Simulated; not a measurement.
Ni3Ge:

```xyz
4
Lattice="3.5303 0.0000 0.0000 0.0000 3.5303 0.0000 0.0000 0.0000 3.5303" Properties=species:S:1:pos:R:3 pbc="T T T"
Ge    0.0000    0.0000    0.0000
Ni    1.7652    1.7652    0.0000
Ni    0.0000    1.7652    1.7652
Ni    1.7652    0.0000    1.7652
```

The cell comes from a database or a generator and needn't be the stable form of this composition.

Base run:

```yaml
Program: an electronic-structure code
Functional: PBE
Potentials_or_basis: built-in PAW
Cutoff: "420 eV (not typed: the program's choice for these potentials)"
k_mesh: 6 × 6 × 6
Occupations: fermi-dirac, width 0.05 eV
Spin: collinear spin, ferromagnetic start
Starting_moments: "[0.0, 0.5, 0.5, 0.5] μB"
Fixed_moment: 1.5 μB
```

Its results: pressure 10.8 GPa; site moments Ge +0.02; Ni +0.51 μB.

Task: The run is repeated on the same cell with these changes: fixed moment from 1.5 μB to 2.2 μB; moments at the start from [0.0, 0.5, 0.5, 0.5] to [0.0, 0.73, 0.73, 0.73]. What comes out?

Result: Pressure 13.2 GPa; site moments Ge +0.06; Ni +0.71 μB.

Caveats: the total moment is fixed, so each spin has its own Fermi level; the thresholds are loose for stress.

Time and hardware: two timed runs behind this (PBE single point; inputs of 4 atoms) took 2.8 s of wall time each, on 2 threads of Arm Neoverse V1. Launch command: `dft run input.yaml --threads 2 --pin off --max-ram 5632MiB --backend cpu --events-out ev --progress --plain --runs-dir out`. The hosts were shared, and the program was a development build.
